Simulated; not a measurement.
# NaTiS2: stress in a strained cell, part 2 of 2

NaTiS2 is deformed so: equal xx and yy strain of -2 %. What stress and forces result, by LAPW, PAW and all-electron datasets made for the crystal?

DFT LDA; a database cell (COD). «Crystal datasets» are all-electron PAW datasets made for this crystal.

### 5 Datasets made for this crystal

The input, input.yaml:

```yaml
crystal:
  lattice:
    - [1.699809549, 0.9813855007, 6.86]
    - [-1.699809549, 0.9813855007, 6.86]
    - [0.0, -1.9627710014, 6.86]
  atoms:
    - { symbol: Na, position: [0.5, 0.5, 0.5] }
    - { symbol: Ti, position: [0.0, 0.0, 0.0] }
    - { symbol: S, position: [0.274, 0.274, 0.274] }
    - { symbol: S, position: [0.726, 0.726, 0.726] }
kpoints:
  mp_grid: { grid: [11, 11, 11] }
scf:
  occupations: { method: fermi_dirac, width: 0.08 }
hamiltonian:
  xc: lda
  pseudopotentials: { kind: all_electron, datasets: crystal }
output:
  forces: true
  stress: true
  eigenvalues: true
  efg: { contact_densities: true }
```

Launch:

```bash
> dft run input.yaml --threads 1 --pin off --max-ram 4096MiB --backend cpu --events-out ev --progress --plain --runs-dir out
```

Output:

```text
basis.fft_grid_basis auto: the FFT boxes are laid along the combinations [[1, 0, -1], [0, 1, -1], [0, 0, 1]] of the cell's own vectors, 3.400, 3.400 and 7.135 Å long. The dense box has 20×20×45 points. Along the cell's own vectors, as sized, it would have 45×45×45, 5.06 times as many. Of the 12 symmetry operations that the crystal satisfies within crystal.symmetry.tolerance (time reversal apart; of a slab, those that keep its plane) the dense box along the cell's own vectors carries 12, and the one as laid loses 8 of those. basis.fft_grid_basis: typed keeps the cell's own vectors: state it where this run's energies or levels are differenced outside the engine with another run's, or held beside a run that keeps those vectors.
hamiltonian.pseudopotentials.datasets: crystal makes datasets for this crystal and solves the spheres of its atoms anew in each pass: cutoff 300.0 eV, the density's 1200.0 eV; for an error of 0.50 meV an atom under PBE, 2.0 meV for the cell; an energy difference from a run of another recipe may be off by several times the error for the cell, under r2SCAN by more, where some 0.1 meV an atom stays at smaller errors; Na in spheres of 1.376 Å, 9 of its electrons in bands; S in spheres of 1.058 Å, 6 of its electrons in bands; Ti in spheres of 1.249 Å, 12 of its electrons in bands
Engine: dft
Pseudopotentials: kind: all_electron
Pseudopotential: Na, paw, valence charge 9, recommended cutoff 300 eV (normal), Koelling and Harmon's equation, gaussian nucleus
Pseudopotential: Ti, paw, valence charge 12, recommended cutoff 300 eV (normal), Koelling and Harmon's equation, gaussian nucleus
Pseudopotential: S, paw, valence charge 6, recommended cutoff 300 eV (normal), Koelling and Harmon's equation, gaussian nucleus
Functional definition: SPW92
  exchange = slater_x
  correlation = pw_c
Crystal: 4 atoms, lattice volume = 68.662 Å³
Basis set: ecut = 300 eV, 811 PW (Γ), FFT grids on a1−a3, a2−a3, a3
Bands: 21, of which v1, the nominal top of the filled ones, is band 17 counted from 1 (16 counted from 0)
Symmetry: 12 space group operations
Space group: R-3m (ITA 166), of the structure as read, at distance tolerance 4.1e-5 Å
k-points: 146 of 1331
Non-local potential: Na, projectors of the file, l = 0: 2, l = 1: 2
Non-local potential: Ti, projectors of the file, l = 0: 2, l = 1: 2, l = 2: 2
Non-local potential: S, projectors of the file, l = 0: 1, l = 1: 1, l = 2: 2
PAW form: soft (Blöchl's): semilocal exchange-correlation on the pseudo side does not see the compensation charge
PAW one-centre angular grid: Na, 110 points (default); XC on its mesh's 2019 points in the sphere
PAW one-centre angular grid: Ti, 590 points (default); XC on its mesh's 1919 points in the sphere
PAW one-centre angular grid: S, 110 points (default); XC on its mesh's 1901 points in the sphere
Initial density: superposition of atomic densities (neutral atoms: chi_scale 0, normalization atom)
Initial wavefunctions: pseudopotential atomic-orbital guess
Functional: x = slater, c = lda
iter 1 solved again at ethr=1.09e-2 eV; its pass at ethr=1.00e-1 eV (dr2=3.58e0 eV) is discarded
SCF iter   1: F=—  HF=-49251.050087 eV  |F-HF|=—  |Δ(HF+E_count)|=         —  Δρ=4.71e-2  dr2=3.58e0  ethr=1.09e-2  ⟨swp⟩=2.2  Hψ=15747  notcnv=0
preconditioner: auto → Kerker (q_TF=auto, 2.415 Å⁻¹)  [metal: Δε(μ)=0.018 eV  Ē_g=8.602 eV  σ=0.080 eV  W_gap=0.06  n_scr=16 (ndim 8)  ℏωp=18.5 eV  f_vac=0.000  D(μ)=2.67/eV (n_scr^D=28)]
SCF iter   2: F=—  HF=-49250.450368 eV  |F-HF|=—  |Δ(HF+E_count)|=   6.00e-1  Δρ=2.42e-2  dr2=1.94e0  ethr=1.08e-2  ⟨swp⟩=2.1  Hψ=6149  notcnv=0
SCF iter   3: F=—  HF=-49250.121400 eV  |F-HF|=—  |Δ(HF+E_count)|=   3.29e-1  Δρ=1.24e-2  dr2=5.99e-1  ethr=5.89e-3  ⟨swp⟩=3.9  Hψ=6637  notcnv=0  defer=16
SCF iter   4: F=—  HF=-49249.998581 eV  |F-HF|=—  |Δ(HF+E_count)|=   1.23e-1  Δρ=8.56e-3  dr2=2.66e-1  ethr=1.81e-3  ⟨swp⟩=3.3  Hψ=8437  notcnv=0  defer=1
SCF iter   5: F=—  HF=-49249.948210 eV  |F-HF|=—  |Δ(HF+E_count)|=   5.04e-2  Δρ=7.58e-3  dr2=5.27e-2  ethr=8.05e-4  ⟨swp⟩=4.6  Hψ=7776  notcnv=0  defer=4
iter 6 solved again at ethr=1.45e-5 eV; its pass at ethr=1.60e-4 eV (dr2=4.78e-3 eV) is discarded
SCF iter   6: F=—  HF=-49249.941195 eV  |F-HF|=—  |Δ(HF+E_count)|=   7.02e-3  Δρ=1.74e-3  dr2=4.54e-3  ethr=1.45e-5  ⟨swp⟩=2.7  Hψ=13519  notcnv=0  defer=3
SCF iter   7: F=—  HF=-49249.939717 eV  |F-HF|=—  |Δ(HF+E_count)|=   1.48e-3  Δρ=1.40e-3  dr2=2.23e-3  ethr=1.38e-5  ⟨swp⟩=4.0  Hψ=7956  notcnv=0
SCF iter   8: F=—  HF=-49249.939543 eV  |F-HF|=—  |Δ(HF+E_count)|=   1.74e-4  Δρ=8.12e-4  dr2=7.57e-4  ethr=6.74e-6  ⟨swp⟩=2.0  Hψ=5624  notcnv=0  defer=1
SCF iter   9: F=—  HF=-49249.939443 eV  |F-HF|=—  |Δ(HF+E_count)|=   1.00e-4  Δρ=2.75e-4  dr2=8.23e-5  ethr=2.30e-6  ⟨swp⟩=3.1  Hψ=5829  notcnv=0
SCF iter  10: F=—  HF=-49249.939432 eV  |F-HF|=—  |Δ(HF+E_count)|=   1.10e-5  Δρ=6.74e-5  dr2=6.13e-6  ethr=2.49e-7  ⟨swp⟩=4.0  Hψ=6575  notcnv=0  defer=1
SCF iter  11: F=—  HF=-49249.939431 eV  |F-HF|=—  |Δ(HF+E_count)|=   7.83e-7  Δρ=1.49e-5  dr2=3.10e-7  ethr=1.86e-8  ⟨swp⟩=3.8  Hψ=6169  notcnv=0  defer=2
SCF iter  12: F=-49249.939431 eV  HF=-49249.939431 eV  |F-HF|=3.13e-10  |Δ(HF+E_count)|=   3.91e-8  Δρ=4.49e-6  dr2=1.84e-8  ethr=9.40e-10  ⟨swp⟩=3.3  Hψ=7182  notcnv=0  defer=2
SCF 1 converged in 12 iterations: F = -49249.939423 eV  dr2 = 1.84e-8
  Residual-converged pass: ⟨swp⟩=4.3  Hψ=9153  notcnv=0  max |occ|·‖R‖ = 6.6e-6 eV (tolerance 6.7e-6 eV)  dr2=1.86e-8  dr2_onsite=4.27e-9  max |Δocc| = 8.0e-9
SCF converged after 12 iterations
Free energy (F): -49249.939423 eV
Harris-Foulkes:  -49249.939423 eV  (|F-HF|=3.13e-10)
Internal energy: -49249.885825 eV  (E = F + TS)
E sigma→0 (E₀):  -49249.912624 eV
Entropy (-TS):   -0.053598 eV (-13.400 meV/atom)
Past the cutoff: the bands carry plane waves up to 1.75 times it, of which those up to 1.5 times it add -0.000249 eV an atom, each by itself; the spheres take 0.000142 eV an atom off the energy for waves past 1.75 times it
By the cutoff:   a pressure is off by up to 0.006 GPa (1.2 times the spheres' own share and the shells' term, over an atom's volume, and 0.004 GPa: a bound that held against runs at twice the plane waves)
Past the cutoffs: a stress includes -0.0011 GPa for waves and charges beyond them, in addition to the slope of what the spheres take
In the spheres:  the bands' charges fall short by 1.1e-6 e at most (sound up to 1e-3)
Fermi energy:    9.806049 eV
--- Per-component energies (eV) ---
  The terms above E_closure are by the made datasets' own strengths, without shells solved beside the bands.
--- Forces (eV/Å), atoms counted from 1 ---
  atom   1  Na    -0.00000000     0.00000000    -0.00000000
  atom   2  Ti     0.00000000    -0.00000000     0.00000000
  atom   3  S     -0.00000000    -0.00000000    -3.35289090
  atom   4  S      0.00000000     0.00000000     3.35289090
  max |Σ_I F_I| component: 8.88e-16 eV/Å
--- Stress (GPa, compression-positive) ---
       10.443093       0.000000       0.000000
        0.000000      10.443093      -0.000000
        0.000000       0.000000      10.350172
  P = ⅓ Tr σ = 10.4121 GPa (104.121 kbar)
--- PAW observables at the nuclei: V_zz in 10²¹ V/m², potentials from the cell's mean, atoms counted from 1 ---
  atom   1  Na V_zz =    -0.750753   η = 0.0000   by run symmetry: allowed
            electrostatic potential = -977.097164 V   contact ρ = 5839.955305 e/Å³
  atom   2  Ti V_zz =    -2.140086   η = 0.0000   by run symmetry: allowed
            electrostatic potential = -2523.786079 V   contact ρ = 56466.371934 e/Å³
  atom   3  S  V_zz =    +0.649547   η = 0.0000   by run symmetry: allowed
            electrostatic potential = -1631.449293 V   contact ρ = 19619.618673 e/Å³
  atom   4  S  V_zz =    +0.649547   η = 0.0000   by run symmetry: allowed
            electrostatic potential = -1631.449293 V   contact ρ = 19619.618673 e/Å³
--- Band table (eV; the first three rows and the last of 146) ---
  k-point 0: bands = ["-47.0963", "-42.7315", "-23.7418", "-23.7418", "-23.6613", "-15.2178", "-15.2178", "-15.2127", "-5.4189", "-3.5138", "3.0595", "5.2851", "5.2851", "7.2783", "8.6157", "8.6157", "9.6706", "9.6706", "9.7158", "12.2748"]
  k-point 1: bands = ["-47.0949", "-42.7311", "-23.7568", "-23.7450", "-23.6583", "-15.2239", "-15.2192", "-15.2115", "-5.3080", "-3.5017", "3.1865", "4.9844", "5.3393", "7.5490", "7.8500", "8.2162", "9.7604", "9.9405", "10.0713", "12.4512"]
  k-point 2: bands = ["-47.0914", "-42.7300", "-23.7968", "-23.7537", "-23.6503", "-15.2400", "-15.2229", "-15.2083", "-4.9941", "-3.4700", "3.5428", "4.4660", "5.4799", "6.5268", "7.6290", "7.8575", "9.7201", "10.3314", "10.6065", "12.0961"]
  k-point 145: bands = ["-47.0949", "-42.7311", "-23.7568", "-23.7450", "-23.6583", "-15.2239", "-15.2192", "-15.2118", "-5.2603", "-3.5991", "3.7436", "4.8143", "5.3446", "6.4459", "7.8333", "8.1977", "9.8271", "10.0664", "11.0442", "12.2278"]
```

Wall time 50 s (1 thread of Arm Neoverse V2, shared host); peak memory 1.1 GiB.

Read from it: pressure 10.41 GPa; no gap; largest force 3.353 eV/Å; Vzz Na1 -0.75 (η = 0.00), Ti2 -2.14 (η = 0.00), S3 0.65 (η = 0.00) (10²¹ V/m²).

### 6 Stress and forces compared

Stress (GPa, compression positive):

| method | xx | yy | zz | yz | xz | xy |
| --- | --- | --- | --- | --- | --- | --- |
| LAPW | 10.45 | 10.45 | 10.35 | 0.00 | 0.00 | 0.00 |
| PAW | 10.40 | 10.40 | 10.32 | 0.00 | 0.00 | 0.00 |
| crystal datasets | 10.44 | 10.44 | 10.35 | 0.00 | 0.00 | 0.00 |

Forces (eV/Å):

| atom | LAPW x | LAPW y | LAPW z | PAW x | PAW y | PAW z | crystal datasets x | crystal datasets y | crystal datasets z |
| --- | --- | --- | --- | --- | --- | --- | --- | --- | --- |
| Na1 | 0.000 | 0.000 | 0.000 | 0.000 | 0.000 | 0.000 | 0.000 | 0.000 | 0.000 |
| Ti2 | 0.000 | 0.000 | 0.000 | 0.000 | 0.000 | 0.000 | 0.000 | 0.000 | 0.000 |
| S3 | 0.000 | 0.000 | -3.353 | 0.000 | 0.000 | -3.347 | 0.000 | 0.000 | -3.353 |
| S4 | 0.000 | 0.000 | 3.353 | 0.000 | 0.000 | 3.347 | 0.000 | 0.000 | 3.353 |

```
          method  pressure (GPa)  largest force (eV/Å)  Vzz Na1 (10²¹ V/m²)  Vzz Ti2 (10²¹ V/m²)  Vzz S3 (10²¹ V/m²)  SCF cycles, all passes
            LAPW           10.41                 3.353                    –                    –                   –                      11
             PAW           10.37                 3.347                -0.74                -2.03                0.65                       7
crystal datasets           10.41                 3.353                -0.75                -2.14                0.65                      12
```

### 7 Results

What follows sums up all 2 parts.

| quantity | value |
| --- | --- |
| pressure | LAPW 10.41, PAW 10.37, crystal datasets 10.41 GPa |
| largest shear or deviatoric stress (LAPW) | 0.06 GPa |

What this shows: The largest part of the stress beyond the pressure is 0.06 GPa in size, in the zz component; the atoms are carried along and not relaxed. No run of the undeformed cell stands beside it, so the pressure holds what the given cell had before the change. PAW: stress within 0.04 GPa of LAPW, forces within 6 meV/Å. Crystal datasets: stress within 0.01 GPa of LAPW, forces within 1 meV/Å.
